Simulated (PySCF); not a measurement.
The system is TlBr.

```
Tl Br
1.0
     3.98000    0.00000    0.00000
     0.00000    3.98000    0.00000
     0.00000    0.00000    3.98000
Tl Br
1 1
Direct
  0.00000 0.00000 0.00000
  0.50000 0.50000 0.50000
```

Base run:

- Program: PySCF 2.14.0
- Functional: PBEsol
- Potentials or basis: DZVP-MOLOPT-SR/GTH-PBE (potentials made for PBE)
- k mesh: 7 × 7 × 7
- Occupations: fermi-dirac, width 0.05 eV
- Spin: no spin polarisation

Its results: band gap on the k mesh 2.16 eV, direct.

Problem. The run is repeated on the same cell with these changes: functional from PBEsol to PBE. What comes out?

Solution. Band gap on the k mesh 2.30 eV, direct.

Caveats: spin-orbit coupling is left out, which as a rule narrows the gap of such compounds by several tenths of an eV; an odd mesh through Γ misses points on the zone boundary, where band edges often lie; the basis of atomic orbitals isn't converged, which shifts pressures, moduli and gaps.

Of two timed runs behind this (inputs of 2 atoms), the shorter took 45 s of wall time and the longer 65 s, on 4 threads of Intel Xeon at 2.5 GHz (Skylake/Cascade Lake). The hosts were shared with other jobs.
